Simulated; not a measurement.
## As: the effect of functional

As:

```
As
1.0
     1.81275   -5.46309    0.00000
     1.81275    5.46309    0.00000
     0.00000    0.00000    4.44000
As
4
Direct
  0.39000 0.61000 0.56000
  0.89000 0.11000 0.94000
  0.61000 0.39000 0.44000
  0.11000 0.89000 0.06000
```

This isn't the form of As at room conditions, which is rhombohedral.

The cell isn't the ideal one: volume scaled by 0.98.

Alike in all runs:

```yaml
Program: an electronic-structure code
Task: single point
Potentials_or_basis: all-electron LAPW, scalar-relativistic
Cutoff: 280 eV (chosen from the basis error)
Basis_error_allowed: 0.002 eV/atom
k_mesh: 8 × 8 × 6
Occupations: fermi-dirac, width 0.05 eV
Spin: no spin polarisation
```

```tsv
functional	gap on the mesh (eV)	pressure (GPa)	largest force (eV/Å)
LDA	?	?	?
PBEsol	none	1.2	0.18
r2SCAN	0.20	3.0	0.25
```

Question: What does the run with functional LDA give?

Answer: gap on the mesh none; pressure -0.5 GPa; largest force 0.13 eV/Å.

A k mesh can miss the band edges.

A gap of «none» marks a metal or a gap under the smearing width.

Wall times with 4 atoms in the input: r2SCAN single point, 52 s; LDA single point, 54 s; PBEsol single point, 59 s. They ran on 2 threads of Arm Neoverse V1. The times give a sense of scale, and aren't a controlled comparison. The hosts were shared with other jobs. The program was a development build.
